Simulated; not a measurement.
# MnSiNi (P6_3/mmc): reference runs

How does MnSiNi come out in PBE? The cell is run as given and disturbed.

Everything below comes from runs of the program. Logs are shortened: lines on timing, memory, paths and dates and some standing lists are left out, and cuts for length are marked.

**1. Starting point**

The structure is hexagonal, space group P6_3/mmc (No. 194). Conventional cell: a = 4.056 Å, b = 4.056 Å, c = 4.844 Å, α = 90.00°, β = 90.00°, γ = 120.00°. Around Ni (site symmetry -3m) lie 2 Ni at 2.42 Å and 6 Mn at 2.64 Å and 6 Si at 2.64 Å. Around Mn (site symmetry -6m2) lie 5 Si at 2.34 to 2.42 Å and 6 Ni at 2.64 Å. Around Si (site symmetry -6m2) lie 5 Mn at 2.34 to 2.42 Å and 6 Ni at 2.64 Å.

The cell comes from a database or a generator and needn't be the stable form of this composition.

**2. Single point, PBE, collinear spin, ferromagnetic start**

input.yaml reads:

```yaml
crystal:
  lattice:
    - [4.0564141852, 0.0, 0.0]
    - [-2.0282070926, 3.5129577327, 0.0]
    - [0.0, 0.0, 4.844219]
  atoms:
    - { symbol: Ni, position: [0.0, 0.0, 0.0], spin: 1.0 }
    - { symbol: Ni, position: [0.0, 0.0, 0.5], spin: 1.0 }
    - { symbol: Mn, position: [0.3333333333, 0.6666666667, 0.25], spin: 4.0 }
    - { symbol: Mn, position: [0.6666666667, 0.3333333333, 0.75], spin: 4.0 }
    - { symbol: Si, position: [0.6666666667, 0.3333333333, 0.25] }
    - { symbol: Si, position: [0.3333333333, 0.6666666667, 0.75] }
hamiltonian:
  xc: pbe
  pseudopotentials: { kind: paw }
magnetization:
  spin_polarized: true
kpoints:
  mp_grid: { grid: [8, 8, 6] }
scf:
  occupations: { method: fermi_dirac, width: 0.05 }
output:
  forces: true
  stress: true
  eigenvalues: true
```

Potentials or basis: built-in PAW.

Started as:

```
$ dft run input.yaml --threads 2 --pin off --max-ram 5120MiB --backend cpu --events-out ev --progress --plain --runs-dir out
```

Standard output:

```text
Warning: RAYON_NUM_THREADS=2 ignored (pool sized by the plan → 2); use --threads N
Engine: dft, x86_64-unknown-linux-gnu
Pseudopotentials: kind: paw
Pseudopotential: Ni, paw, valence charge 18, recommended cutoff 420 eV (normal), Ni.paw
Pseudopotential: Mn, paw, valence charge 15, recommended cutoff 420 eV (normal), Mn.paw
Pseudopotential: Si, paw, valence charge 4, recommended cutoff 420 eV (normal), Si.paw
Functional definition: PBE
  parameter kappa = 0.804
  parameter beta = 0.06672455060314922
  exchange = pbe_x(kappa = kappa, mu = beta*pi^2/3)
  correlation = pbe_c(beta = beta)
Crystal: 6 atoms, lattice volume = 69.030 Å³
Basis set: ecut = 420 eV, 1349 PW (Γ), exchange–correlation on 60×60×72 points (8 copies of the dense FFT grid, shifted against one another)
Bands: 51, of which v1, the nominal top of the filled ones, is band 37 counted from 1 (36 counted from 0)
Symmetry: 24 space group operations
Space group: P63/mmc (ITA 194), of the structure as read, at distance tolerance 4.1e-5 Å
Magnetic group: BNS 194.263 (UNI 1493), of the structure as read, at distance tolerance 4.1e-5 Å
k-points: 40 of 384
Non-local potential: Ni, projectors of the file, l = 0: 3, l = 1: 2, l = 2: 3, l = 3: 1
Non-local potential: Mn, projectors of the file, l = 0: 3, l = 1: 2, l = 2: 3, l = 3: 1
Non-local potential: Si, projectors of the file, l = 0: 2, l = 1: 2, l = 2: 2
PAW form: soft (Blöchl's): semilocal exchange-correlation on the pseudo side does not see the compensation charge
PAW one-centre angular grid: Ni, 590 points (default); XC on 64 Gauss nodes
PAW one-centre angular grid: Mn, 590 points (default); XC on 64 Gauss nodes
PAW one-centre angular grid: Si, 110 points (default); XC on 64 Gauss nodes
Initial density: superposition of atomic densities (chi_scale 0.1, normalization cell)
Starting moments: Σ|m| = 10 μB on 4 of 6 sites
Initial wavefunctions: pseudopotential atomic-orbital guess
Functional: x = pbe(κ = 0.804, μ = 0.2195149727645171), c = pbe(β = 0.06672455060314922)
SCF iter   1: F=—  HF=-20747.965204 eV  |F-HF|=—  |Δ(HF+E_count)|=         —  Δρ=1.55e-1 (↑1.55e-1 ↓8.53e-2)  dr2=3.51e0  dr2_m=8.88e0  M=4.602 μB ∫|m|=5.107 μB  β_m=0.30  ethr=3.10e-3  ⟨swp⟩=6.2  Hψ=14522  notcnv=0  defer=7
Mixer restart at iter 1: flushing history
preconditioner: auto → Kerker (q_TF=auto, 2.760 Å⁻¹)  [metal: Δε(μ)=0.002 eV  Ē_g=7.702 eV  σ=0.050 eV  W_gap=0.01  n_scr=22 (ndim 8)  ℏωp=29.0 eV  f_vac=0.000  D(μ)=5.18/eV (n_scr^D=58)]
spin=Collinear: Kerker preconditioning applied to the charge; magnetization (m = ρ↑ − ρ↓) channel mixes plain (no charge-response kernel on spin).
SCF iter   2: F=—  HF=-20746.026976 eV  |F-HF|=—  |Δ(HF+E_count)|=    1.94e0  Δρ=7.38e-2 (↑6.51e-2 ↓7.38e-2)  dr2=4.80e-1  dr2_m=2.90e0  M=5.076 μB ∫|m|=5.641 μB  β_m=0.44  ethr=3.10e-3  ⟨swp⟩=3.1  Hψ=7082  notcnv=0  defer=394
SCF iter   3: F=—  HF=-20749.032727 eV  |F-HF|=—  |Δ(HF+E_count)|=    3.01e0  Δρ=3.89e-2 (↑3.36e-2 ↓3.89e-2)  dr2=2.92e-1  dr2_m=7.56e-1  M=4.835 μB ∫|m|=5.449 μB  β_m=0.56  ethr=6.48e-4  ⟨swp⟩=3.0  Hψ=8110  notcnv=0  defer=394
SCF iter   4: F=—  HF=-20750.309944 eV  |F-HF|=—  |Δ(HF+E_count)|=    1.28e0  Δρ=2.72e-2 (↑2.62e-2 ↓2.72e-2)  dr2=1.03e0  dr2_m=1.51e-1  M=4.544 μB ∫|m|=5.149 μB  β_m=0.54  ethr=3.94e-4  ⟨swp⟩=3.0  Hψ=8598  notcnv=0  defer=419
SCF iter   5: F=—  HF=-20750.243980 eV  |F-HF|=—  |Δ(HF+E_count)|=   6.60e-2  Δρ=9.89e-3 (↑6.38e-3 ↓9.89e-3)  dr2=1.02e-1  dr2_m=2.63e-2  M=4.337 μB ∫|m|=4.946 μB  β_m=0.76  ethr=3.94e-4  ⟨swp⟩=3.0  Hψ=8013  notcnv=0  defer=419
SCF iter   6: F=—  HF=-20750.227061 eV  |F-HF|=—  |Δ(HF+E_count)|=         —  Δρ=9.40e-3 (↑9.40e-3 ↓6.86e-3)  dr2=8.98e-2  dr2_m=7.83e-3  M=4.199 μB ∫|m|=4.764 μB  β_m=0.76  ethr=1.37e-4  ⟨swp⟩=2.1  Hψ=6736  notcnv=0  defer=439
Mixer restart at iter 6: flushing history
SCF iter   7: F=—  HF=-20750.263192 eV  |F-HF|=—  |Δ(HF+E_count)|=   3.61e-2  Δρ=7.90e-3 (↑7.90e-3 ↓7.19e-3)  dr2=7.47e-2  dr2_m=2.89e-3  M=4.281 μB ∫|m|=4.847 μB  β_m=0.59  ethr=1.21e-4  ⟨swp⟩=2.9  Hψ=7871  notcnv=0  defer=439
SCF iter   8: F=—  HF=-20750.235419 eV  |F-HF|=—  |Δ(HF+E_count)|=   2.78e-2  Δρ=2.94e-3 (↑2.94e-3 ↓2.78e-3)  dr2=1.65e-2  dr2_m=6.16e-5  M=4.250 μB ∫|m|=4.814 μB  β_m=0.52  ethr=1.01e-4  ⟨swp⟩=2.3  Hψ=8038  notcnv=0  defer=439
SCF iter   9: F=—  HF=-20750.235046 eV  |F-HF|=—  |Δ(HF+E_count)|=   3.72e-4  Δρ=1.27e-3 (↑1.27e-3 ↓1.23e-3)  dr2=3.67e-3  dr2_m=6.61e-6  M=4.253 μB ∫|m|=4.815 μB  β_m=0.62  ethr=2.23e-5  ⟨swp⟩=2.0  Hψ=4723  notcnv=0  defer=439
SCF iter  10: F=—  HF=-20750.235140 eV  |F-HF|=—  |Δ(HF+E_count)|=   9.41e-5  Δρ=7.79e-4 (↑7.79e-4 ↓6.85e-4)  dr2=2.86e-4  dr2_m=1.91e-4  M=4.272 μB ∫|m|=4.834 μB  β_m=0.81  ethr=4.96e-6  ⟨swp⟩=2.0  Hψ=5979  notcnv=0  defer=439
SCF iter  11: F=—  HF=-20750.235169 eV  |F-HF|=—  |Δ(HF+E_count)|=   2.90e-5  Δρ=2.50e-4 (↑1.73e-4 ↓2.50e-4)  dr2=2.32e-5  dr2_m=2.35e-5  M=4.273 μB ∫|m|=4.836 μB  β_m=0.91  ethr=3.86e-7  ⟨swp⟩=2.0  Hψ=5464  notcnv=0  defer=439
SCF iter  12: F=—  HF=-20750.235167 eV  |F-HF|=—  |Δ(HF+E_count)|=   2.47e-6  Δρ=1.81e-4 (↑1.81e-4 ↓9.25e-5)  dr2=4.11e-5  dr2_m=1.77e-6  M=4.276 μB ∫|m|=4.840 μB  β_m=0.95  ethr=3.13e-8  ⟨swp⟩=2.0  Hψ=6453  notcnv=0  defer=439
SCF iter  13: F=—  HF=-20750.235166 eV  |F-HF|=—  |Δ(HF+E_count)|=   9.94e-7  Δρ=7.14e-5 (↑7.14e-5 ↓4.74e-5)  dr2=8.00e-6  dr2_m=1.63e-7  M=4.275 μB ∫|m|=4.839 μB  β_m=0.83  ethr=3.13e-8  ⟨swp⟩=2.0  Hψ=4832  notcnv=0  defer=439
SCF iter  14: F=—  HF=-20750.235165 eV  |F-HF|=—  |Δ(HF+E_count)|=   6.46e-7  Δρ=8.33e-6 (↑8.33e-6 ↓1.29e-6)  dr2=3.97e-8  dr2_m=1.18e-8  M=4.275 μB ∫|m|=4.839 μB  β_m=0.92  ethr=1.08e-8  ⟨swp⟩=2.0  Hψ=4628  notcnv=0  defer=439
SCF iter  15: F=—  HF=-20750.235165 eV  |F-HF|=—  |Δ(HF+E_count)|=   7.12e-9  Δρ=3.60e-6 (↑6.51e-7 ↓3.60e-6)  dr2=7.63e-9  dr2_m=2.43e-9  M=4.275 μB ∫|m|=4.839 μB  β_m=0.96  ethr=5.37e-11  ⟨swp⟩=2.1  Hψ=6318  notcnv=0  defer=439
SCF iter  16: F=-20750.235165 eV  HF=-20750.235165 eV  |F-HF|=1.75e-9  |Δ(HF+E_count)|=   2.84e-9  Δρ=9.97e-7 (↑8.63e-7 ↓9.97e-7)  dr2=1.78e-9  dr2_m=1.59e-11  M=4.275 μB ∫|m|=4.839 μB  ethr=1.03e-11  ⟨swp⟩=7.7  Hψ=15773  notcnv=0
SCF 1 converged in 16 iterations: F = -20750.235165 eV  dr2 = 1.78e-9
SCF converged after 16 iterations
Magnetization: 4.2748 μB (39.1374 up, 34.8626 down)
Absolute magnetization: 4.8523 μB (∫|ρ↑−ρ↓|, with the PAW one-centre terms)
Spin contamination: 0.2059 ħ² per cell (⟨S²⟩ above its minimum at these occupations)
Per-site moments (μB) at R_I (Å): [(0.1580976606355941, 0.99912016875), (0.1580976606355936, 0.99912016875), (1.9429188447416106, 0.9660633764862788), (1.9429188447416104, 0.9660633764862788), (-0.057439378385690264, 0.9660633764862788), (-0.05743937838569055, 0.9660633764862788)]
Free energy (F): -20750.235165 eV
Harris-Foulkes:  -20750.235165 eV  (|F-HF|=1.75e-9)
Internal energy: -20750.199995 eV  (E = F + TS)
E sigma→0 (E₀):  -20750.217580 eV
Entropy (-TS):   -0.035170 eV (-5.862 meV/atom)
Fermi energy:    16.649785 eV
--- Per-component energies (eV) ---
  E_band       = -962.084594
  E_kinetic    = 1274.525939
  E_local      = -12196.343042  (includes V_loc(G=0)·N_el)
  E_nonlocal   = 1809.481966
  E_hartree    = 5213.624347
  E_xc         = -513.722786
  E_vxc        = -611.931915  (∫ρ·V_xc dr)
  E_paw        = -6891.549054  (= ΣΔE_a)
  E_vpaw       = -1665.064017  (= ΣTr[D̂ρ^β])
  E_aug_tail   = 0.000984  (compensation charges beyond the density's cutoff)
  E_ewald      = -9446.218350
  E_smearing   = -0.035170  (= −TS)
  E_closure    = 0.000000  (closes the sum)
  Σ components = -20750.235165   (vs F -20750.235165, Δ=0.00e0)
--- Forces (eV/Å), atoms counted from 1 ---
  atom   1  Ni     0.00000000     0.00000000     0.00000000
  atom   2  Ni    -0.00000000     0.00000000     0.00000000
  atom   3  Mn     0.00000000     0.00000000     0.00000000
  atom   4  Mn     0.00000000    -0.00000000    -0.00000000
  atom   5  Si     0.00000000     0.00000000     0.00000000
  atom   6  Si    -0.00000000    -0.00000000    -0.00000000
  max |Σ_I F_I| component: 1.62e-17 eV/Å
--- Stress (GPa, compression-positive) ---
        0.705992       0.000000       0.000000
       -0.000000       0.705992       0.000000
        0.000000       0.000000       0.667864
  P = ⅓ Tr σ = 0.6933 GPa (6.933 kbar)
--- Band table (eV; the first three rows and the last of 80) ---
  k-point 0 ↑: bands = ["-86.6641", "-86.6478", "-63.2640", "-63.2615", "-47.1418", "-47.0644", "-47.0644", "-47.0491", "-47.0491", "-46.9863", "-32.0686", "-32.0686", "-32.0587", "-32.0587", "-32.0464", "-32.0219", "4.6614", "8.8937", "10.9714", "11.8219", "11.8219", "12.8705", "13.0032", "13.0032", "13.0652", "13.0652", "13.5728", "13.5728", "15.2466", "15.2466", "15.3165", "15.5639", "15.5639", "15.6974", "15.6974", "16.2296", "16.2296", "16.5375", "16.7774", "19.6346", "19.6346", "19.7810", "19.8143", "19.8934", "19.8934", "21.2366", "21.4650", "21.4650", "24.8912", "24.8912", "26.0713"]
  k-point 1 ↑: bands = ["-86.6630", "-86.6489", "-63.2638", "-63.2617", "-47.1315", "-47.0634", "-47.0634", "-47.0502", "-47.0502", "-46.9968", "-32.0679", "-32.0679", "-32.0594", "-32.0594", "-32.0449", "-32.0237", "4.8405", "8.3213", "11.3559", "11.8387", "11.8387", "12.6335", "12.6335", "12.9545", "13.4011", "13.4011", "13.5891", "13.5891", "15.1582", "15.3245", "15.3245", "15.5615", "15.5615", "15.7259", "15.7259", "15.9545", "16.2070", "16.2070", "17.8452", "19.3552", "19.6791", "19.6791", "19.6831", "19.9986", "19.9986", "21.2320", "21.2320", "21.8241", "23.6634", "23.6634", "25.7751"]
  k-point 2 ↑: bands = ["-86.6600", "-86.6519", "-63.2634", "-63.2621", "-47.1031", "-47.0606", "-47.0606", "-47.0530", "-47.0530", "-47.0254", "-32.0661", "-32.0661", "-32.0612", "-32.0612", "-32.0407", "-32.0284", "5.3656", "7.2458", "11.9031", "11.9031", "12.0488", "12.2905", "12.2905", "13.0522", "13.6251", "13.6251", "13.6360", "13.6360", "14.8456", "15.3891", "15.4703", "15.4703", "15.5616", "15.5616", "15.8292", "15.8292", "16.1339", "16.1339", "18.9965", "19.2877", "19.7638", "19.8283", "19.8283", "20.2602", "20.2602", "20.8422", "20.8422", "22.2787", "22.2787", "22.5346", "24.8210"]
  k-point 39 ↓: bands = ["-86.4401", "-86.4401", "-61.0759", "-61.0759", "-46.8660", "-46.8660", "-46.8428", "-46.8428", "-46.8426", "-46.8426", "-29.9336", "-29.9336", "-29.9066", "-29.9066", "-29.9024", "-29.9024", "8.1684", "8.1684", "10.5342", "10.5342", "11.5692", "11.5692", "13.5197", "13.5197", "14.4370", "14.4370", "14.4976", "14.4976", "14.8070", "14.8070", "15.4520", "15.4520", "16.1479", "16.1479", "16.2508", "16.2508", "17.3989", "17.3989", "18.0420", "18.0420", "18.5415", "18.5415", "22.5119", "22.5119", "23.7066", "23.7066", "24.5500", "24.5500", "25.6038", "25.6038", "26.4982"]
```

It took 13 s on 2 threads of Intel Xeon Platinum 8488C (Sapphire Rapids), shared host; peak memory 0.66 GiB.

What came out:

* Free energy: -20750.2352 eV
* Pressure: 0.7 GPa
* Band gap on the k mesh: none (metal or under the smearing width)
* Net moment: 4.27 μB per cell
* Absolute moment: 4.85 μB per cell
* Site moments: Ni +0.16; Mn +1.94; Si -0.06 μB

**3. Single point, PBE, collinear spin, ferromagnetic start (atoms moved at random, drawn with an rms of 0.05 Å)**

input.yaml reads:

```yaml
crystal:
  lattice:
    - [4.0564141852, 0.0, 0.0]
    - [-2.0282070926, 3.5129577327, 0.0]
    - [0.0, 0.0, 4.844219]
  atoms:
    - { symbol: Ni, position: [0.007095, -0.001946, 0.007607], spin: 1.0 }
    - { symbol: Ni, position: [-0.006323, -0.009231, 0.498619], spin: 1.0 }
    - { symbol: Mn, position: [0.338646, 0.66681, 0.261654], spin: 4.0 }
    - { symbol: Mn, position: [0.661757, 0.337962, 0.749822], spin: 4.0 }
    - { symbol: Si, position: [0.67756, 0.339209, 0.234802] }
    - { symbol: Si, position: [0.343816, 0.670545, 0.753867] }
hamiltonian:
  xc: pbe
  pseudopotentials: { kind: paw }
magnetization:
  spin_polarized: true
kpoints:
  mp_grid: { grid: [8, 8, 6] }
scf:
  occupations: { method: fermi_dirac, width: 0.05 }
output:
  forces: true
  stress: true
  eigenvalues: true
```

Potentials or basis: built-in PAW.

Started as:

```
$ dft run input.yaml --threads 2 --pin off --max-ram 5120MiB --backend cpu --events-out ev --progress --plain --runs-dir out
```

Standard output:

```text
Warning: RAYON_NUM_THREADS=2 ignored (pool sized by the plan → 2); use --threads N
Engine: dft, x86_64-unknown-linux-gnu
Pseudopotentials: kind: paw
[... 90 lines left out ...]
  k-point 1 ↑: bands = ["-86.6753", "-86.6600", "-63.2719", "-63.2348", "-47.1474", "-47.0819", "-47.0686", "-47.0660", "-47.0540", "-47.0080", "-32.0786", "-32.0721", "-32.0591", "-32.0441", "-32.0122", "-32.0039", "4.8359", "8.3263", "11.3507", "11.8280", "11.8447", "12.6238", "12.6433", "12.9518", "13.3813", "13.4105", "13.5846", "13.5949", "15.1506", "15.2697", "15.3563", "15.5437", "15.5607", "15.7177", "15.7355", "15.9485", "16.1737", "16.2291", "17.8302", "19.3318", "19.6053", "19.6399", "19.7796", "19.9475", "20.0894", "21.2252", "21.2819", "21.8387", "23.6597", "23.7011", "25.7482"]
  k-point 2 ↑: bands = ["-86.6728", "-86.6626", "-63.2719", "-63.2348", "-47.1207", "-47.0798", "-47.0684", "-47.0663", "-47.0567", "-47.0343", "-32.0782", "-32.0717", "-32.0597", "-32.0418", "-32.0150", "-32.0042", "5.3572", "7.2551", "11.8756", "11.9011", "12.0458", "12.2982", "12.3057", "13.0555", "13.5744", "13.5937", "13.6567", "13.6780", "14.8308", "15.3617", "15.4237", "15.4721", "15.5715", "15.5831", "15.8141", "15.8409", "16.1201", "16.1538", "18.9751", "19.2994", "19.7359", "19.7689", "19.8708", "20.2074", "20.3232", "20.8245", "20.8885", "22.2922", "22.3170", "22.5560", "24.7485"]
  k-point 195 ↓: bands = ["-86.4951", "-86.3915", "-61.0870", "-61.0841", "-46.9182", "-46.9066", "-46.8922", "-46.8209", "-46.8001", "-46.7849", "-29.9490", "-29.9452", "-29.9228", "-29.9206", "-29.9038", "-29.9020", "7.9032", "8.0319", "9.9668", "10.1196", "13.0265", "13.0750", "13.1057", "13.2520", "14.2783", "14.3911", "14.4337", "14.5313", "14.7182", "14.8422", "15.4025", "15.4397", "16.0510", "16.1053", "16.5465", "16.7213", "16.7807", "16.8934", "18.0130", "18.1476", "19.1596", "19.2989", "20.5299", "20.7600", "23.4631", "23.6380", "24.2478", "24.4017", "26.5291", "26.6134", "28.0994"]
```

Run time: 2.1 min. Hardware: 2 threads of Intel Xeon Platinum 8488C (Sapphire Rapids), shared host; peak memory 1.2 GiB.

What came out:

- Free energy: -20750.1773 eV
- Pressure: 1.0 GPa
- Largest force: 0.814 eV/Å
- Band gap on the k mesh: none (metal or under the smearing width)
- Net moment: 4.25 μB per cell
- Absolute moment: 4.83 μB per cell
- Site moments: Ni +0.12, +0.21; Mn +1.94, +1.89; Si -0.05, -0.06 μB

Forces on the atoms (eV/Å):
```
Ni  -0.101  0.068 -0.422
Ni   0.064  0.189  0.398
Mn   0.051  0.060 -0.146
Mn   0.570 -0.173 -0.556
Si  -0.083 -0.192  0.552
Si  -0.500  0.047  0.174
```
